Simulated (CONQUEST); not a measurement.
## YHSe: equation of state with PBE

Crystal: YHSe.

```
CELL_PARAMETERS angstrom
3.84093 0.00000 0.00000
0.00000 3.91555 0.00000
0.00000 0.00000 6.65269
ATOMIC_POSITIONS crystal
Y 0.00000 0.00000 0.00000
Y 0.50000 0.00000 0.50000
Se 0.00000 0.50000 0.33333
Se 0.50000 0.50000 0.83333
H 0.00000 0.00000 0.66667
H 0.50000 0.00000 0.16667
```

The cell comes from a database or a generator and needn't be the stable form of this composition.

```json
{
  "Program": "CONQUEST 1.3",
  "Task": "equation of state",
  "Functional": "PBE",
  "Potentials or basis": "PseudoDojo NC PBE, DZP, grid of 36 × 40 × 64 points",
  "k mesh": "7 × 7 × 4",
  "Occupations": "fermi-dirac, width 0.05 eV",
  "Spin": "no spin polarisation",
  "Solver": "diagonalisation",
  "SCF tolerance": "1e-06"
}
```

```yaml
Equilibrium_volume: 16.86 Å³/atom
Bulk_modulus_at_fixed_shape_and_positions: 82 GPa
Pressure_derivative_of_the_bulk_modulus: "3.2 (rough: it moves with the points fitted)"
```

Energy against volume, from the lowest point:
| volume (Å³/atom) | energy (meV/atom) |
| --- | --- |
| 15.675 | 23.14 |
| 16.008 | 11.29 |
| 16.342 | 4.01 |
| 16.675 | 0.29 |
| 17.009 | 0.00 |
| 17.342 | 3.10 |
| 17.676 | 9.21 |

All runs of the series together: 18 min on 1 thread of Intel(R) Xeon(R) Platinum 8259CL CPU @ 2.50GHz (Skylake/Cascade Lake), on a shared host.

Caveat: the DZP basis gives volumes some 2 % larger than converged bases do, and moduli off by several per cent; the cell was scaled at fixed shape and fractional positions, which overstates the stiffness of a crystal with free parameters, most of all of layers and chains; the basis of atomic orbitals isn't converged, which shifts pressures, moduli and gaps.
